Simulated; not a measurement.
# Convergence of TaC

```
Ta C
1.0
     0.00000    2.22700    2.22700
     2.22700    0.00000    2.22700
     2.22700    2.22700    0.00000
Ta C
1 1
Cartesian
  0.0000 0.0000 0.0000
  2.2270 2.2270 2.2270
```

Atoms are numbered in the order listed.

The cell is COD entry 9008731, as deposited and not checked against the literature; nothing was relaxed.

Spin polarisation is left out, and whether a magnetic state lies lower isn't shown here.

Spin–orbit coupling is left out, though it moves levels of the heavy atoms by tenths of an eV or more.

Method: DFT, PBE, all-electron LAPW, scalar-relativistic.

Numerical set-up: a Γ-centred 16×16×16 k mesh, Fermi–Dirac smearing of 0.05 eV, basis error target 1 meV/atom, no spin polarisation. One setting is then changed at a time.

```json
{"filling": "Fermi–Dirac 0.05 eV (base)", "energy at zero smearing less the base's (meV/atom)": "0.0", "P (GPa)": "4.76", "cutoff chosen (eV)": "329"}
{"filling": "tetrahedron", "energy at zero smearing less the base's (meV/atom)": "2.8", "P (GPa)": "–", "cutoff chosen (eV)": "329"}
{"filling": "cold 0.15 eV", "energy at zero smearing less the base's (meV/atom)": "0.0", "P (GPa)": "4.74", "cutoff chosen (eV)": "329"}
{"filling": "Gaussian 0.2 eV", "energy at zero smearing less the base's (meV/atom)": "0.3", "P (GPa)": "4.78", "cutoff chosen (eV)": "329"}
{"filling": "Gaussian 0.05 eV", "energy at zero smearing less the base's (meV/atom)": "-0.1", "P (GPa)": "4.75", "cutoff chosen (eV)": "329"}
{"filling": "Fermi–Dirac 0.15 eV", "energy at zero smearing less the base's (meV/atom)": "1.6", "P (GPa)": "4.94", "cutoff chosen (eV)": "329"}
```

Run times: 5 timed runs behind this (inputs of 2 atoms) took 29 to 33 s of wall time each (median 33 s), on one thread (processor not recorded). The program was a development build.
